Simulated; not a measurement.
## Bands of LaTl3

```
La Tl
1.0
     4.79900    0.00000    0.00000
     0.00000    4.79900    0.00000
     0.00000    0.00000    4.79900
La Tl
1 3
Direct
  0.00000 0.00000 0.00000
  0.00000 0.50000 0.50000
  0.50000 0.00000 0.50000
  0.50000 0.50000 0.00000
```

Atom numbers follow the list: La1, Tl2, Tl3, Tl4.

The cell is COD entry 1538104, as deposited and not checked against the literature; nothing was relaxed.

Spin–orbit coupling is left out, though it moves levels of the heavy atoms by tenths of an eV or more.

These are results of DFT, PBE, all-electron LAPW, scalar-relativistic, not measurements.

Numerical set-up: a Γ-centred 8×8×8 k mesh, Fermi–Dirac smearing of 0.05 eV, basis error target 1 meV/atom, no spin polarisation.

Points in fractions of the reciprocal vectors of this cell: Γ (0, 0, 0), X (0, 0.5, 0), M (0.5, 0.5, 0), R (0.5, 0.5, 0.5). The path runs Γ–X–M–Γ–R–X–R–M. Energies are in eV from the Fermi level; (×n) counts levels within 4 meV of each other, which need not be degenerate by symmetry.

Task: Metal or insulator at this level of theory?

Result: No gap opens: metallic or semimetallic.

Task: Tabulate bands 64 to 70, counted from the lowest band of the run, along the path.

Result: 
```
k (1/Å)  point  band 64  band 65  band 66  band 67  band 68  band 69  band 70
   0.00      Γ    -4.05    -0.92    -0.92    -0.92     1.45     1.45     1.45
   0.09           -4.03    -0.93    -0.93    -0.81     1.34     1.41     1.41
   0.19           -3.98    -0.94    -0.94    -0.51     1.01     1.33     1.33
   0.28           -3.89    -0.97    -0.97    -0.12     0.53     1.25     1.25
   0.37           -3.79    -1.03    -1.03     0.03     0.33     1.23     1.23
   0.47           -3.67    -1.10    -1.10    -0.39     0.82     1.25     1.25
   0.56           -3.58    -1.16    -1.16    -0.67     1.29     1.29     1.31
   0.65      X    -3.55    -1.18    -1.18    -0.77     1.30     1.30     1.71
   0.75           -3.72    -1.14    -0.99    -0.81     1.06     1.19     1.73
   0.84           -4.11    -1.04    -0.99    -0.57     0.76     0.91     1.75
   0.94           -4.58    -1.39    -0.87    -0.07     0.56     0.71     1.79
   1.03           -5.04    -1.90    -0.67     0.24     0.39     0.87     1.77
   1.12           -5.45    -2.40    -0.45     0.00     0.75     1.14     1.68
   1.22           -5.76    -2.78    -0.28    -0.15     1.00     1.38     1.56
   1.31      M    -5.88    -2.92    -0.20    -0.20     1.11     1.47     1.47
   1.44           -5.83    -2.64    -0.31    -0.14     0.83     1.43     1.58
   1.57           -5.61    -1.98    -0.52     0.06     0.13     1.34     1.76
   1.71           -5.20    -1.17    -0.73    -0.56     0.36     1.26     1.63
   1.84           -4.72    -1.03    -0.86    -0.32     0.74     1.01     1.31
   1.97           -4.32    -1.15    -0.91     0.18     0.51     1.12     1.35
   2.10           -4.11    -1.02    -0.93    -0.59     1.19     1.37     1.42
   2.24      Γ    -4.05    -0.92    -0.92    -0.92     1.45     1.45     1.45
   2.40           -4.24    -1.24    -0.59    -0.59     1.16     1.16     1.48
   2.56           -4.64    -1.85     0.05     0.05     0.59     0.59     1.57
   2.72           -5.05    -2.34    -0.34    -0.34     1.18     1.18     1.66
   2.88           -5.39    -2.51    -0.80    -0.80     0.46     1.67     1.67
   3.04           -5.63    -2.39    -1.07    -1.07    -0.90     1.80     1.81
   3.21           -5.78    -2.67    -1.37    -1.21    -1.21     1.83     1.84
   3.37      R    -5.83    -3.08    -1.24    -1.24    -1.24     1.84     1.84
   3.50           -5.78    -2.78    -1.38    -1.25    -1.16     1.83     1.84
   3.63           -5.62    -2.18    -1.61    -1.24    -0.83     1.79     1.82
   3.77           -5.34    -1.74    -1.58    -1.20    -0.10     1.64     1.77
   3.90           -4.93    -1.49    -1.15    -1.11     0.88     1.13     1.68
   4.03           -4.41    -1.32    -0.98    -0.35     0.19     1.53     1.67
   4.16           -3.85    -1.22    -0.83    -0.74     0.65     1.38     1.74
   4.29      X    -3.55    -1.18    -1.18    -0.77     1.30     1.30     1.71
   5.22      R    -5.83    -3.08    -1.24    -1.24    -1.24     1.84     1.84
   5.31           -5.83    -2.92    -1.36    -1.20    -1.20     1.84     1.84
   5.41           -5.84    -2.48    -1.65    -1.09    -1.09     1.82     1.82
   5.50           -5.85    -2.02    -1.86    -0.91    -0.91     1.78     1.78
   5.59           -5.87    -2.38    -1.13    -0.69    -0.69     1.70     1.70
   5.69           -5.87    -2.67    -0.46    -0.46    -0.32     1.61     1.61
   5.78           -5.88    -2.85    -0.28    -0.28     0.51     1.51     1.51
   5.88      M    -5.88    -2.92    -0.20    -0.20     1.11     1.47     1.47
```

Cost: the run behind this (4 atoms in its input) took 2.7 min of wall time on one thread of Arm Neoverse V1, with a peak memory of 0.68 GiB. Command: `dft run input.yaml --threads 1 --pin off --max-ram 4096MiB --backend cpu --events-out ev --progress --plain --runs-dir out`. The host was shared, so the time is rough. The program was a development build.
